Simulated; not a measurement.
YZn: what symmetry allows forces and stress to be

```
Y Zn
1.0
     0.00000    2.96299    2.96299
     2.96299    0.00000    2.96299
     2.96299    2.96299    0.00000
Y Zn
1 1
Direct
  0.00000 0.00000 0.00000
  0.53797 0.46203 0.53797
```

Computed with an electronic-structure code, DFT PBE, scalar-relativistic, plane waves, PAW.

Plane waves to 420 eV, a k mesh through Γ of 10×10×10 on the computed 2-atom cell and Gaussian smearing (0.10 eV); no spin polarisation.

This distorted cell has space group I4mm, with 8 operations.

Q: Without a calculation: in which directions can each atom feel a force?

A: A force must be left unchanged by every operation that keeps its atom in place, so it lies in the space that those operations leave fixed. Atoms that the group maps onto each other feel forces of one size.
| atom | site symmetry | operations at the site | equivalent to atom | allowed force (Cartesian) |
| --- | --- | --- | --- | --- |
| Y1 | 4mm | 8 | 1 | along (0.00, 1.00, 0.00) |
| Zn2 | 4mm | 8 | 2 | along (0.00, 1.00, 0.00) |

That leaves 2 independent force components of 6, tied by 1 condition that the forces sum to zero, so 1 remains. A relaxation in this cell that keeps the symmetry moves the atoms in these directions alone.

Q: And the stress tensor?

A: It must be invariant under the point group, which leaves 2 independent components: yz, xz, xy vanish; xx = zz.

Q: Do the computed values obey this?

A: Yes. Forces (eV/Å):
```
Y1   0.000  0.784  0.000
Zn2  0.000 -0.784  0.000
```

Stress (GPa, compression positive, xx yy zz yz xz xy): -0.73 2.74 -0.73 0.00 0.00 0.00. The program imposes the same operations on density, forces and stress, so this confirms the analysis and is no independent test of the calculation.

The PBE single point behind this (2 atoms in its input) took 17 s of wall time on one thread (processor not recorded). The command was `dft run input.yaml --threads 1 --pin off --max-ram 1331MiB --backend cpu --events-out ev --progress --plain --runs-dir out`. The program was a development build.
